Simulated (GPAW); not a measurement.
# InP (P6_3mc) in GPAW: a series of runs, part 2 of 3

GPAW 26.7.0. Earlier steps stand in the parts before.

### 4 Band structure, r2SCAN

run.py

```python
from ase import Atoms
from ase.dft.bandgap import bandgap
from ase.io import write
from ase.units import GPa
from gpaw import GPAW, PW

atoms = Atoms(['In', 'In', 'P', 'P'],
              cell=[[4.1681106533, 0.0, 0.0],
                    [-2.0840553266, 3.6096897115, 0.0],
                    [0.0, 0.0, 6.83999007]],
              scaled_positions=[[0.3333333333, 0.6666666667, 0.00019625],
                                [0.6666666667, 0.3333333333, 0.50019625],
                                [0.3333333333, 0.6666666667, 0.37480475],
                                [0.6666666667, 0.3333333333, 0.87480475]],
              pbc=True)

calc = GPAW(mode=PW(600),
            xc='MGGA_X_R2SCAN+MGGA_C_R2SCAN',
            kpts={'size': (6, 6, 3), 'gamma': True},
            occupations={'name': 'fermi-dirac', 'width': 0.05},
            nbands=31,
            convergence={'density': 1e-05, 'energy': 1e-05},
            maxiter=150,
            txt='gpaw.txt')
atoms.calc = calc
energy = atoms.get_potential_energy()
forces = atoms.get_forces()
stress = atoms.get_stress()
calc.write('gs.gpw')
write('result.traj', atoms)
print(f'Energy: {energy:.6f} eV')
print('Forces (eV/A):')
print(forces.round(4))
print('Stress (GPa):', (stress / GPa).round(3))
print('Fermi level:', round(calc.get_fermi_level(), 4), 'eV')
print(f'Gap: {bandgap(calc)[0]:.4f} eV, direct: {bandgap(calc, direct=True)[0]:.4f} eV')

path = atoms.cell.bandpath('GMKGALHA,LM,KH', npoints=100, eps=1e-4)
bs_calc = calc.fixed_density(kpts=path, symmetry='off', nbands=51,
                             convergence={'bands': 'CBM+6.0', 'eigenstates': 1e-6}, txt='bands.txt')
bs = bs_calc.band_structure()
bs.write('bs.json')
print(f'Gap on the path: {bandgap(bs_calc)[0]:.4f} eV')
```

Potentials or basis: GPAW PAW data sets (gpaw-data 1.2.1), pw.

On the command line:

```sh
$ OMP_NUM_THREADS=1 python run.py
```

gpaw.txt:

```text
__  _  _
 | _ |_)|_||  |
 |__||  | ||/\| - 26.7.0

Input parameters:
  mode=PW(ecut=600.0),
  convergence={'density': 1e-05, 'energy': 1e-05},
  kpts=MonkhorstPack(size=(6, 6, 3), gamma=True),
  maxiter=150,
  nbands=31,
  occupations=Occupations(name='fermi-dirac', width=0.05),
  xc=XC(name='MGGA_X_R2SCAN+MGGA_C_R2SCAN')

Diagonalizing LCAO Hamiltonian
Converting LCAO to pw mode

            P

            In
        P

        In

Atoms  # Å, Bohr magnetons
|   | symbol |         x |        y |        z |    initial magnetic moments |
|---|--------|-----------|----------|----------|-----------------------------|
| 0 |     In | -0.000000 | 2.406460 | 0.001342 | ( 0.0000,  0.0000,  0.0000) |
| 1 |     In |  2.084055 | 1.203230 | 3.421337 | ( 0.0000,  0.0000,  0.0000) |
| 2 |      P | -0.000000 | 2.406460 | 2.563661 | ( 0.0000,  0.0000,  0.0000) |
| 3 |      P |  2.084055 | 1.203230 | 5.983656 | ( 0.0000,  0.0000,  0.0000) |

Unit cell  # Å
| periodic |         x |        y |        z |  lengths |     angles |
|----------|-----------|----------|----------|----------|------------|
|      yes |  4.168111 | 0.000000 | 0.000000 | 4.168111 |  90.000000 |
|      yes | -2.084055 | 3.609690 | 0.000000 | 4.168111 |  90.000000 |
|      yes |  0.000000 | 0.000000 | 6.839990 | 6.839990 | 120.000000 |

Number of symmetries: 6
Symmetry operations  # r_c * U_cc + t_c -> r_c
|   | kind |            matrix            |
|---|------|------------------------------|
| 0 |  σ   |  1, 1, 0,  0,-1, 0,  0, 0, 1 |
| 1 |  E   |  1, 0, 0,  0, 1, 0,  0, 0, 1 |
| 2 |  C3  |  0, 1, 0, -1,-1, 0,  0, 0, 1 |
[... 140 lines left out ...]
|iter:   3| |-2495567.324497 | +5.50 | -1.14 |
|iter:   4| |  -27.668805 | +1.97 | +1.98 |
|iter:   5| |  -52.991759 | +0.66 | -0.59 |
|iter:   6| |  -53.177559 | -1.11 | -1.85 |
|iter:   7| |  -53.173873 | -2.87 | -1.94 |
|iter:   8| |  -53.171449 | -4.00 | -2.23 |
|iter:   9| |  -53.170887 | -5.04 | -2.54 |
|iter:  10| |  -53.170328 | -5.02 | -2.66 |
|iter:  11| |  -53.170063 | -4.91 | -2.90 |
|iter:  12| |  -53.170057c| -6.06 | -3.61 |
|iter:  13| |  -53.170057c| -7.47c| -4.26 |
|iter:  14| |  -53.170057c| -7.93c| -4.69 |
|iter:  15| |  -53.170057c| -8.15c| -5.02c|

Converged in 15 steps
Energy contributions relative to reference atoms: (reference = -338556.666638)

Energy contributions:
  Kinetic:          49.415989
  Coulomb:         -45.198155
  Zero:              0.100328
  External:          0.000000
  Xc:              -57.488219
  Entropy:          -0.000001
  Spinorbit:         0.000000
  ----------------------------
  Free energy:     -53.170057
  Extrapolated:    -53.170057

dipole moment: (0.000001, 0.000002, -19.670847)  # |e|*Ang

Fermi level: 5.120
Eigenvalues  # (at kpt = [0.000, 0.000, 0.000])
| band index |      eig [eV] | occ [0-2] |
|------------|---------------|-----------|
|          0 |       -10.174 |     2.000 |
|        ... |               |           |
|         10 |        -7.352 |     2.000 |
|         11 |        -5.605 |     2.000 |
|         12 |        -1.267 |     2.000 |
|         13 |         3.509 |     2.000 |
|         14 |         3.509 |     2.000 |
|         15 |         4.452 |     2.000 |
[... 8 lines left out ...]
|         24 |        10.374 |     0.000 |
|         25 |        12.666 |     0.000 |
|        ... |               |           |
|         30 |        14.644 |     0.000 |

Gap: 1.085 eV
Transition (v -> c):
  (s=0, k=0, n=17, [0.00, 0.00, 0.00]) -> (s=0, k=0, n=18, [0.00, 0.00, 0.00])
No difference between direct/indirect transitions

Forces  # eV/Ang
|        x |        y |        z |
|----------|----------|----------|
|  0.00000 | -0.00000 |  0.00425 |  # In   0
|  0.00000 |  0.00000 |  0.00434 |  # In   1
|  0.00000 | -0.00000 | -0.00374 |  # P    2
| -0.00000 |  0.00000 | -0.00378 |  # P    3

Stress tensor  # eV/Ang^3
|         x |         y |        z |
|-----------|-----------|----------|
|  0.000478 | -0.000000 | 0.000000 |
| -0.000000 |  0.000478 | 0.000000 |
|  0.000000 |  0.000000 | 0.000328 |

# Writing to gs.gpw (mode='')
```

stdout:

```text
Energy: -53.170057 eV
Forces (eV/A):
[[ 0.     -0.      0.0043]
 [ 0.      0.      0.0043]
 [ 0.     -0.     -0.0037]
 [-0.      0.     -0.0038]]
Stress (GPa): [ 0.077  0.077  0.053  0.     0.    -0.   ]
Fermi level: 5.1195 eV
Gap: 1.0848 eV, direct: 1.0848 eV
Gap on the path: 1.0848 eV
```

Hardware: 1 thread of Intel Xeon Platinum 8375C at 2.90GHz (Ice Lake), shared host.

Results:

- Free energy: -53.1701 eV
- Pressure: -0.1 GPa
- Largest force: 0.004 eV/Å
- Band gap on the k mesh: 1.08 eV, direct
- Band gap along the path: 1.08 eV, direct

Forces on the atoms (eV/Å):
```
In   0.000  0.000  0.004
In   0.000  0.000  0.004
P    0.000  0.000 -0.004
P    0.000  0.000 -0.004
```

Levels at the corners of the path, in eV from the valence-band top:
| point | band 16 | band 17 | band 18 | band 19 | band 20 | band 21 |
| --- | --- | --- | --- | --- | --- | --- |
| Γ | -0.11 | 0.00 | 0.00 | 1.08 | 1.54 | 4.26 |
| M | -2.38 | -1.97 | -1.03 | 2.11 | 2.87 | 3.92 |
| K | -2.59 | -2.59 | -2.35 | 2.82 | 4.62 | 4.62 |
| Γ | -0.11 | 0.00 | 0.00 | 1.08 | 1.54 | 4.26 |
| A | -0.58 | -0.58 | -0.58 | 2.13 | 2.13 | 4.87 |
| L | -1.84 | -1.79 | -1.79 | 2.04 | 2.04 | 3.61 |
| H | -3.29 | -1.49 | -1.49 | 2.86 | 2.86 | 4.95 |
| A | -0.58 | -0.58 | -0.58 | 2.13 | 2.13 | 4.87 |
| L | -1.84 | -1.79 | -1.79 | 2.04 | 2.04 | 3.61 |
| M | -2.38 | -1.97 | -1.03 | 2.11 | 2.87 | 3.92 |
| K | -2.59 | -2.59 | -2.35 | 2.82 | 4.62 | 4.62 |
| H | -3.29 | -1.49 | -1.49 | 2.86 | 2.86 | 4.95 |

Caveat: the PAW data sets were made with another functional, which shifts forces and pressure a little; spin-orbit coupling is left out, which moves the levels of the heavy elements.

### 5 Equation of state, PBE

run.py

```python
from ase.eos import EquationOfState
from ase.io import Trajectory, read
from ase.units import GPa
from gpaw import GPAW

atoms = read('InP.xyz')

traj = Trajectory('eos.traj', 'w')
volumes, energies = [], []
for x in [0.94, 0.96, 0.98, 1.0, 1.02, 1.04, 1.06]:
    a = atoms.copy()
    a.set_cell(atoms.cell * x**(1 / 3), scale_atoms=True)
    calc = GPAW(mode='lcao',
                h=0.18,
                basis='dzp',
                xc='PBE',
                kpts={'size': (5, 5, 3), 'gamma': True},
                occupations={'name': 'fermi-dirac', 'width': 0.05},
                convergence={'density': 1e-05, 'energy': 1e-05},
                maxiter=150,
                txt=f'eos-{x:.2f}.txt')
    a.calc = calc
    energies.append(a.get_potential_energy(force_consistent=True))
    volumes.append(a.get_volume())
    calc.write(f'eos-{x:.2f}.gpw')
    traj.write(a)
    print(f'{x:.2f} {volumes[-1]:10.4f} A^3 {energies[-1]:14.6f} eV', flush=True)

v0, e0, B = EquationOfState(volumes, energies, eos='birchmurnaghan').fit()
print(f'V0 = {v0:.4f} A^3, E0 = {e0:.6f} eV, B0 = {B / GPa:.2f} GPa')
```

InP.xyz

```xyz
4
Lattice="4.1681106533 0.0000000000 0.0000000000 -2.0840553266 3.6096897115 0.0000000000 0.0000000000 0.0000000000 6.8399900700" Properties=species:S:1:pos:R:3 pbc="T T T"
In    -0.0000000002      2.4064598078      0.0013423481
In     2.0840553269      1.2032299037      3.4213373831
P     -0.0000000002      2.4064598078      2.5636607682
P      2.0840553269      1.2032299037      5.9836558032
```

Potentials or basis: GPAW PAW data sets (gpaw-data 1.2.1), lcao:dzp.

On the command line:

```sh
$ OMP_NUM_THREADS=1 python run.py
```

Hardware: 1 thread of AMD EPYC 9R14 (Zen 4), shared host.

Results (log left out):

```yaml
Equilibrium_volume: "26.67 Å³/atom (rough: see the caveat)"
Bulk_modulus_at_fixed_shape_and_positions: 68 GPa (rough)
```

Energy against volume, from the lowest point:
| volume (Å³/atom) | energy (meV/atom) |
| --- | --- |
| 24.184 | 51.58 |
| 24.699 | 31.60 |
| 25.213 | 17.26 |
| 25.728 | 7.91 |
| 26.242 | 0.76 |
| 26.757 | 0.00 |
| 27.272 | 2.92 |

Caveat: the fit is doubtful: noisy points or a state that changes with volume; the real-space grid adds noise to forces; the cell was scaled at fixed shape and fractional positions, which overstates the stiffness of a crystal with free parameters, most of all of layers and chains; the basis of atomic orbitals isn't converged, which shifts pressures, moduli and gaps.

### 6 Dielectric tensor, PBE

run.py

```python
import numpy as np
from ase import Atoms
from ase.dft.bandgap import bandgap
from ase.io import write
from gpaw import GPAW, PW
from gpaw.response.df import DielectricFunction

atoms = Atoms(['In', 'In', 'P', 'P'],
              cell=[[4.1681106533, 0.0, 0.0],
                    [-2.0840553266, 3.6096897115, 0.0],
                    [0.0, 0.0, 6.83999007]],
              scaled_positions=[[0.3333333333, 0.6666666667, 0.00019625],
                                [0.6666666667, 0.3333333333, 0.50019625],
                                [0.3333333333, 0.6666666667, 0.37480475],
                                [0.6666666667, 0.3333333333, 0.87480475]],
              pbc=True)

calc = GPAW(mode=PW(450),
            xc='PBE',
            kpts={'size': (6, 6, 3), 'gamma': True},
            occupations={'name': 'fermi-dirac', 'width': 0.001},
            nbands=31,
            convergence={'density': 1e-06},
            maxiter=150,
            txt='gpaw.txt')
atoms.calc = calc
energy = atoms.get_potential_energy()
calc.write('gs.gpw')
write('result.traj', atoms)
print(f'Energy: {energy:.6f} eV')
print('Fermi level:', round(calc.get_fermi_level(), 4), 'eV')
print(f'Gap: {bandgap(calc)[0]:.4f} eV, direct: {bandgap(calc, direct=True)[0]:.4f} eV')

for size in [(10, 10, 6), (14, 14, 8)]:
    name = 'x'.join(str(n) for n in size)
    dense = calc.fixed_density(kpts={'size': size, 'gamma': True},
                               nbands=64, convergence={'bands': 58, 'eigenstates': 1e-7},
                               update_fermi_level=True, txt=f'dense-{name}.txt')
    dense.write(f'{name}.gpw', mode='all')
    df = DielectricFunction(f'{name}.gpw', frequencies=np.array([0.0]), hilbert=False, eta=0.001,
                            ecut=80, nbands=58, intraband=False, txt=f'df-{name}.txt')
    for xc in ['RPA', 'ALDA_X', 'LR0.3']:
        for direction in ['x', 'y', 'z', [0, 1, 1], [1, 0, 1], [1, 1, 0]]:
            e0, e = df.get_macroscopic_dielectric_constant(xc=xc, direction=direction)
            print(f'{name} {xc} {direction}: {e0:.4f} without, {e:.4f} with local fields')
```

Potentials or basis: GPAW PAW data sets (gpaw-data 1.2.1), pw.

On the command line:

```sh
$ OMP_NUM_THREADS=1 python run.py
```

gpaw.txt:

```text
__  _  _
 | _ |_)|_||  |
 |__||  | ||/\| - 26.7.0

Input parameters:
  mode=PW(ecut=450.00000000000006),
  convergence={'density': 1e-06},
  kpts=MonkhorstPack(size=(6, 6, 3), gamma=True),
  maxiter=150,
  nbands=31,
  occupations=Occupations(name='fermi-dirac', width=0.001),
  xc=XC(name='PBE')

Diagonalizing LCAO Hamiltonian
Converting LCAO to pw mode

            P

            In
        P

        In

Atoms  # Å, Bohr magnetons
|   | symbol |         x |        y |        z |    initial magnetic moments |
|---|--------|-----------|----------|----------|-----------------------------|
| 0 |     In | -0.000000 | 2.406460 | 0.001342 | ( 0.0000,  0.0000,  0.0000) |
| 1 |     In |  2.084055 | 1.203230 | 3.421337 | ( 0.0000,  0.0000,  0.0000) |
| 2 |      P | -0.000000 | 2.406460 | 2.563661 | ( 0.0000,  0.0000,  0.0000) |
| 3 |      P |  2.084055 | 1.203230 | 5.983656 | ( 0.0000,  0.0000,  0.0000) |

Unit cell  # Å
| periodic |         x |        y |        z |  lengths |     angles |
|----------|-----------|----------|----------|----------|------------|
|      yes |  4.168111 | 0.000000 | 0.000000 | 4.168111 |  90.000000 |
|      yes | -2.084055 | 3.609690 | 0.000000 | 4.168111 |  90.000000 |
|      yes |  0.000000 | 0.000000 | 6.839990 | 6.839990 | 120.000000 |

Number of symmetries: 6
Symmetry operations  # r_c * U_cc + t_c -> r_c
|   | kind |            matrix            |
|---|------|------------------------------|
| 0 |  σ   |  1, 1, 0,  0,-1, 0,  0, 0, 1 |
| 1 |  E   |  1, 0, 0,  0, 1, 0,  0, 0, 1 |
| 2 |  C3  |  0, 1, 0, -1,-1, 0,  0, 0, 1 |
| 3 |  σ   |  0,-1, 0, -1, 0, 0,  0, 0, 1 |
| 4 |  σ   | -1, 0, 0,  1, 1, 0,  0, 0, 1 |
| 5 |  C3  | -1,-1, 0,  1, 0, 0,  0, 0, 1 |

BZ-sampling:
  Number of BZ points: 108
  Number of IBZ points: 17

  Monkhorst-Pack size: [6, 6, 3]
  Monkhorst-Pack shift: [0.08333333333333333, 0.08333333333333333, 0.0]

K-points  # in reciprocal-cell coordinates
|     |                                coordinates |     weight |
|-----|--------------------------------------------|------------|
|   0 | (  0.00000000,   0.00000000,   0.00000000) | 0.00925926 |
|   1 | (  0.00000000,   0.00000000,   0.33333333) | 0.01851852 |
|   2 | (  0.16666667,   0.00000000,  -0.33333333) | 0.05555556 |
|   3 | (  0.16666667,   0.00000000,   0.00000000) | 0.05555556 |
|   4 | (  0.16666667,   0.00000000,   0.33333333) | 0.05555556 |
|   5 | (  0.33333333,  -0.16666667,   0.00000000) | 0.05555556 |
|   6 | (  0.33333333,  -0.16666667,   0.33333333) | 0.11111111 |
|   7 | (  0.33333333,   0.00000000,  -0.33333333) | 0.05555556 |
|   8 | (  0.33333333,   0.00000000,   0.00000000) | 0.05555556 |
|   9 | (  0.33333333,   0.00000000,   0.33333333) | 0.05555556 |
| ... |                                            |            |
|  16 | (  0.50000000,   0.50000000,   0.33333333) | 0.05555556 |

Plane wave coefficients: 2253
Cutoff: 450.00000000000006 eV

Spin-components: 1 (collinear spins)
Bands:           31
Projectors:      22
Spin-degeneracy: 2
Datatype:        complex128

Parallelization:
  kpt:    1
  domain: 1
  band:   1

Density:
  Valence electrons: 36.0
  Components: 1
  Grid points: [21 21 35]
  Charge: 0.0  # |e|

Potential:
  Grid points: [21 21 35]

species:
  In:
    name:    Indium
    Z:       49.0
    valence: 13
    core:    36
    charge:  0.0  # [|e|]
    compensation charges:
      type: gauss
      rc: 0.36  # [Å]
      lmax: 2
    cutoffs:
      filter: 2.09  # [Å]
      core: 2.48  # [Å]
    projectors
    | kind |    occ | energy [eV] | rcut [Å] |
    |------|--------|-------------|----------|
    |   5s |  2.000 |      -8.203 |    1.185 |
    |   5p |  1.000 |      -2.521 |    1.244 |
    |   4d | 10.000 |     -18.629 |    1.148 |
    |    s |        |      19.008 |    1.185 |
    |    p |        |      24.691 |    1.244 |
    |    d |        |       8.583 |    1.148 |

    Using partial waves for In as LCAO basis

  P:
    name:    Phosphorus
    Z:       15.0
    valence: 5
    core:    10
    charge:  0.0  # [|e|]
    compensation charges:
      type: gauss
      rc: 0.30  # [Å]
      lmax: 2
    cutoffs:
      filter: 1.69  # [Å]
      core: 1.81  # [Å]
    projectors
    | kind |    occ | energy [eV] | rcut [Å] |
    |------|--------|-------------|----------|
    |   3s |  2.000 |     -13.968 |    0.953 |
    |   3p |  3.000 |      -5.506 |    0.953 |
    |    s |        |      13.244 |    0.953 |
    |    p |        |      21.705 |    0.953 |
    |    d |        |       0.000 |    0.953 |

    Using partial waves for P as LCAO basis

Reference energy: -338556.666638  # eV

eigensolver:
  PPCG
  Converge bands: occupied
  niter=2

density mixing:
  MSR1-Mixer
  Pratt-step length: 0.05
  Maximum mixing coefficient: 0.75
  Old densities: 10
  SVD Regularization: 0.005
  Good broyden scale: 1.0
  Trust region scale: 1.0
  Backstep threshold: 4.0
  History deletion threshold: 6.0
  Fourier metric: weight=20.0, sigma=0.015

occupation numbers:
  Fermi-Dirac:
    width: 0.0010  # eV

poisson solver:
  ecut: 3600.0000000000005  # eV

xc functional:
  name: PBE with 2 nearest neighbor stencil

convergence criteria:
- Maximum integral of absolute [dens]ity change: 1e-06 electrons / valence electron
- Maximum [total energy] change in last 3 cyles: 0.0005 eV / valence electron
- Maximum integral of absolute [eigenst]ate change: 4e-08 eV^2 / valence electron
maximum number of iterations: 150

SCF iterations
|iter     | |      energy | eigst |  dens |
|---------|-|-------------|-------|-------|
|iter:   1| |  -17.824530 | -0.41 |       |
|iter:   2| |  -17.672483 | -2.26 | -1.11 |
|iter:   3| |  -17.113018 | -1.69 | -1.15 |
|iter:   4| |  -17.111265 | -3.16 | -1.74 |
|iter:   5| |  -17.111344c| -3.92 | -2.25 |
|iter:   6| |  -17.111450c| -5.19 | -3.00 |
|iter:   7| |  -17.111461c| -6.15 | -3.51 |
|iter:   8| |  -17.111460c| -6.83 | -3.82 |
|iter:   9| |  -17.111460c| -8.18c| -4.77 |
|iter:  10| |  -17.111460c| -8.70c| -5.38 |
|iter:  11| |  -17.111460c| -9.14c| -5.66 |
|iter:  12| |  -17.111460c| -9.68c| -6.30c|

Converged in 12 steps
Energy contributions relative to reference atoms: (reference = -338556.666638)

Energy contributions:
  Kinetic:          42.433349
  Coulomb:         -39.257161
  Zero:              0.397554
  External:          0.000000
  Xc:              -20.685202
  Entropy:          -0.000000
  Spinorbit:         0.000000
  ----------------------------
  Free energy:     -17.111460
  Extrapolated:    -17.111460

dipole moment: (0.000004, 0.000000, -19.756828)  # |e|*Ang

Fermi level: 4.763
Eigenvalues  # (at kpt = [0.000, 0.000, 0.000])
| band index |      eig [eV] | occ [0-2] |
|------------|---------------|-----------|
|          0 |        -9.483 |     2.000 |
|        ... |               |           |
|         10 |        -6.692 |     2.000 |
|         11 |        -5.023 |     2.000 |
|         12 |        -0.938 |     2.000 |
|         13 |         3.723 |     2.000 |
|         14 |         3.723 |     2.000 |
|         15 |         4.630 |     2.000 |
[... 8 lines left out ...]
|         24 |        10.155 |     0.000 |
|         25 |        12.357 |     0.000 |
|        ... |               |           |
|         30 |        14.338 |     0.000 |

Gap: 0.649 eV
Transition (v -> c):
  (s=0, k=0, n=17, [0.00, 0.00, 0.00]) -> (s=0, k=0, n=18, [0.00, 0.00, 0.00])
No difference between direct/indirect transitions
# Writing to gs.gpw (mode='')
```

Results:

```yaml
Free_energy: -17.1115 eV
Band_gap_on_the_k_mesh: 0.65 eV, direct
Electronic_dielectric_tensor_diagonal: 10.31, 10.31, 10.39
```

Electronic dielectric tensor:
```
10.31  0.00  0.00
 0.00 10.31  0.00
 0.00  0.00 10.39
```

Caveat: the dielectric constant isn't converged in the k mesh; the gap is small at this level, which inflates the dielectric constant; the long-wavelength limit can be off by a per cent or two; spin-orbit coupling is left out, which moves the levels of the heavy elements. Expect the measured gap to be larger: semilocal functionals such as PBE lack the derivative discontinuity.

[end of part 2 of 3]
